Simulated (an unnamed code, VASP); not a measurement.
CsI in VASP and in the unnamed code

The input INCAR:

```
PREC = Accurate
ENCUT = 520
EDIFF = 1E-7
ISMEAR = -1
SIGMA = 0.05
LREAL = False
LASPH = True
NELM = 80
ALGO = Normal
ISIF = 2
LWAVE = False
LCHARG = False
GGA = PE
NBANDS = 15
```

KPOINTS

```
Automatic mesh
0
Gamma
  6 6 6
```

The input POSCAR:

```
CsI
1.0
    0.0000000000      3.9050812520      3.9050812520
    3.9050812520      0.0000000000      3.9050812520
    3.9050812520      3.9050812520      0.0000000000
Cs I
1 1
Direct
    0.0000000000      0.0000000000      0.0000000000
    0.5000000000      0.5000000000      0.5000000000
```

The input input.yaml:

```yaml
crystal:
  lattice:
    - [0.0, 3.905081252, 3.905081252]
    - [3.905081252, 0.0, 3.905081252]
    - [3.905081252, 3.905081252, 0.0]
  atoms:
    - { symbol: Cs, position: [0.0, 0.0, 0.0] }
    - { symbol: I, position: [0.5, 0.5, 0.5] }
kpoints:
  mp_grid: { grid: [6, 6, 6] }
scf:
  occupations: { method: fermi_dirac, width: 0.05 }
hamiltonian:
  xc: pbe
  pseudopotentials: { kind: all_electron, lapw: { basis_error: 0.0005 } }
output:
  forces: true
  stress: true
  eigenvalues: true
```

Alike in both runs: task single point; functional PBE; k mesh 6 × 6 × 6; occupations fermi-dirac, width 0.05 eV; no spin polarisation.

|  | VASP | unnamed code |
| --- | --- | --- |
| version | VASP 6.6.1 | unnamed code |
| potentials or method | VASP PAW PBE potentials, release 64 (Cs_sv, I) | all-electron LAPW, scalar-relativistic |
| plane-wave cutoff (eV) | 520 | see its input |

```csv
,VASP,unnamed code,unnamed code less VASP
gap on the k mesh at the Fermi level (eV),3.90,3.90,+0.009
least direct gap on the mesh (eV),3.90,3.90,+0.009
pressure (GPa),0.2,0.2,-0.02
```

The unnamed code ran all-electron here, so the differences hold the error of VASP's frozen core and of both bases.

Caveats: spin-orbit coupling is left out, which moves the levels of the heavy elements.

Cost of the runs:

|  | VASP | unnamed code |
| --- | --- | --- |
| wall time | not given | 1.8 s |
| run on | 1 core | 1 thread |
| processor | AMD EPYC 7R43 (Zen 3) | AMD EPYC 9R45 (Zen 5) |
| launch command | `mpirun -np 1 vasp_std > vasp.out` | `dft run input.yaml --threads 1 --pin off --max-ram 2560MiB --backend cpu --events-out ev --progress --plain --runs-dir out` |

Each time is that of a single run on a shared host, so it is rough. A time includes anything else that the run computed. The unnamed code was a development build.
